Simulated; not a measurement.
## Run record: phonons of RbLaS2 (R-3m)

Method: PBEsol, all-electron LAPW, scalar-relativistic.

The cell comes from a PAW relaxation under the same functional.

Command:

```sh
dft run input.yaml --threads 1 --pin off --max-ram 3072MiB --backend cpu --events-out ev --progress --plain --runs-dir out
```

Input file:

```yaml
crystal:
  lattice:
    - [2.1337302364, 1.23190972636, 7.54164612825]
    - [-2.1337302364, 1.23190972636, 7.54164612825]
    - [0.0, -2.46381945273, 7.54164612825]
  atoms:
    - { symbol: Rb, position: [0.0, 0.0, 0.0] }
    - { symbol: La, position: [0.5, 0.5, 0.5] }
    - { symbol: S, position: [0.233034628087, 0.233034628087, 0.233034628087] }
    - { symbol: S, position: [0.766965371913, 0.766965371913, 0.766965371913] }
kpoints:
  mp_grid: { grid: [6, 6, 6] }
scf:
  occupations: { method: fixed }
hamiltonian:
  xc: pbesol
  pseudopotentials: { kind: all_electron, lapw: { basis_error: 0.001 } }
phonons:
  supercell: [1, 1, 1]
```

The program printed:

```
Warning: RAYON_NUM_THREADS=1 ignored (pool sized by the plan → 1); use --threads N
LAPW: plane waves up to 6.917 Å⁻¹, error target 1.0e-3 eV per atom; small_component_spin mean_spin; S in spheres of 1.291 Å, 14 of its electrons in bands, Dirac shells []; Rb in spheres of 1.507 Å, 27 of its electrons in bands, ...
Engine: dft, aarch64-unknown-linux-gnu
Pseudopotentials: kind: all_electron
Pseudopotential: Rb, LAPW, valence charge 27, lapw/all_electron/scalar/gaussian/Rb, Koelling and Harmon's equation, gaussian nucleus
Pseudopotential: La, LAPW, valence charge 29, lapw/all_electron/scalar/gaussian/La, Koelling and Harmon's equation, gaussian nucleus
Pseudopotential: S, LAPW, valence charge 14, lapw/all_electron/scalar/gaussian/S, Koelling and Harmon's equation, gaussian nucleus
Functional definition: PBEsol
  exchange = pbesol_x
  correlation = pbesol_c
davidson cushion auto → on  (no smearing: the cushion is to keep the highest requested band from converging to the state above it; pin scf.eigensolver.cushion to override)
Crystal: 4 atoms, lattice volume = 118.942 Å³
Basis set: ecut = 182.26496818136872 eV, 665 PW (Γ), FFT grids on a1−a3, a2−a3, a3, exchange–correlation at level 2
Bands: 51, of which v1, the nominal top of the filled ones, is band 42 counted from 1 (41 counted from 0)
Symmetry: 12 space group operations
k-points: 32 of 216
Non-local potential: Rb, projectors of the file, none
Non-local potential: La, projectors of the file, none
Non-local potential: S, projectors of the file, none
Initial density: superposition of atomic densities (chi_scale 0.1, normalization cell, long waves kept (reshape's long-wave potential 0.22 eV rms))
Initial wavefunctions: plane waves of lowest kinetic energy (no species holds an atomic orbital)
Functional: x = pbesol(κ = 0.804, μ = 0.12345679012345678), c = pbesol(β = 0.046)
iter 1 solved again at ethr=3.48e-3 eV; its pass at ethr=1.00e-1 eV (dr2=2.93e0 eV) is discarded
[... 58 lines left out ...]
SCF iter   4: F=—  HF=-333790.336570 eV  |F-HF|=—  |Δ(HF+E_count)|=   9.85e-7  Δρ=2.30e-5  dr2=1.24e-6  ethr=9.97e-9  ⟨swp⟩=3.0  Hψ=11692  notcnv=0
iter 5 solved again at ethr=7.99e-11 eV; its pass at ethr=1.48e-9 eV (dr2=6.71e-8 eV) is discarded
SCF iter   5: F=—  HF=-333790.336570 eV  |F-HF|=—  |Δ(HF+E_count)|=   1.49e-7  Δρ=6.58e-6  dr2=6.71e-8  ethr=7.99e-11  ⟨swp⟩=2.0  Hψ=19558  notcnv=0
SCF iter   6: F=—  HF=-333790.336570 eV  |F-HF|=—  |Δ(HF+E_count)|=   7.07e-8  Δρ=1.86e-6  dr2=7.84e-9  ethr=7.99e-11  ⟨swp⟩=3.1  Hψ=11824  notcnv=0
SCF iter   7: F=—  HF=-333790.336570 eV  |F-HF|=—  |Δ(HF+E_count)|=   3.96e-9  Δρ=8.11e-7  dr2=1.59e-9  ethr=1.12e-11 (applied; sched 9.33e-12)  ⟨swp⟩=3.0  Hψ=11854  notcnv=0
SCF iter   8: F=-333790.336570 eV  HF=-333790.336570 eV  |F-HF|=1.75e-10  |Δ(HF+E_count)|=   1.69e-9  Δρ=2.32e-7  dr2=1.03e-10  ethr=1.06e-11 (applied; sched 1.89e-12)  ⟨swp⟩=3.0  Hψ=11314  notcnv=0
SCF 5 converged in 8 iterations: F = -333790.336570 eV  dr2 = 1.03e-10
SCF converged after 13 iterations
Free energy (F): -333790.336781 eV
Harris-Foulkes:  -333790.336781 eV  (|F-HF|=0.00e0)
Internal energy: -333790.336781 eV  (E = F + TS)
E sigma→0 (E₀):  -333790.336781 eV
Fermi energy:    7.090623 eV
--- Per-component energies (eV) ---
  E_band       = -7768.736557
  E_kinetic    = 351847.074579
  E_xc         = -9517.286938
  E_electrostatic = -676120.124423  (all electrons and nuclei)
  E_smearing   = -0.000000  (= −TS)
  E_closure    = 0.000000  (closes the sum)
  Σ components = -333790.336781   (vs F -333790.336781, Δ=0.00e0)
  Basis errors (estimates in eV, not in F): energy 4.3e-4 per atom: plane waves 4.0e-4 (2.3e-4 summed), levels above the bands 0.0e0, relativity 1.9e-8, radial functions 3.4e-5, core shells 4.2e-10; eigenvalues (radial functions ...
--- Forces (eV/Å), atoms counted from 1 ---
  atom   1  Rb    -0.00000000    -0.00000000    -0.00000000
  atom   2  La     0.00000000     0.00000000    -0.00000000
  atom   3  S      0.00000000    -0.00000000     0.00230482
  atom   4  S      0.00000000     0.00000000    -0.00230482
  max |Σ_I F_I| component: 4.93e-32 eV/Å
--- Phonons: 4 displaced members + reference (amplitude 0.01 Å, Σ member SCF iterations 29) ---
  symmetry images taken by strict's conditions (phonons.symmetry_images: auto; settled by no image being taken that strict refuses)
  ASR residual: 8.671e-4 → 0.000e0 eV/Å²; symmetrization residual: 6.365e-4 eV/Å²
  largest component of a force at the reference: 2.3e-3 eV/Å
  ASR residual per site (eV/Å²): 6.49e-4 2.22e-4 8.67e-4 8.67e-4
  Γ frequencies (cm⁻¹): 0.00 0.00 0.00 68.46 68.46 111.57 166.16 166.16 189.62 189.62 212.95 237.93
  density of states and harmonic sums: on the 17×17×17 q-mesh, interpolated from the force constants of a 1×1×1 supercell (no non-analytic term)
  largest difference from the sums on the solved wave vectors: F 6.18e-1 eV, S 8.76e-4 and C_V 2.58e-4 eV/K
```

The run converged.

**Zone-centre phonons**

Harmonic phonons of a crystal by Kohn-Sham DFT at the given cell, standard atomic masses, acoustic sum rule imposed; negative wavenumbers are unstable modes; optical zone-centre levels upwards with Mulliken labels, activity, and the element with most of the kinetic energy.

- Point group: -3m

```
number  phonon wavenumber (cm⁻¹)  label  infrared  raman  lead element
     1                      68.5     Eu       yes     no            Rb
     2                     111.6    A2u       yes     no            Rb
     3                     166.2     Eu       yes     no             S
     4                     189.6     Eg        no    yes             S
     5                       213    A2u       yes     no             S
     6                     237.9    A1g        no    yes             S
```

Limits of these numbers: zone-boundary modes aren't tested; no LO-TO term at the zone centre.

Cost: 8.1 min on 1 thread of Arm Neoverse V1, on a shared host, peak memory 0.6 GiB.
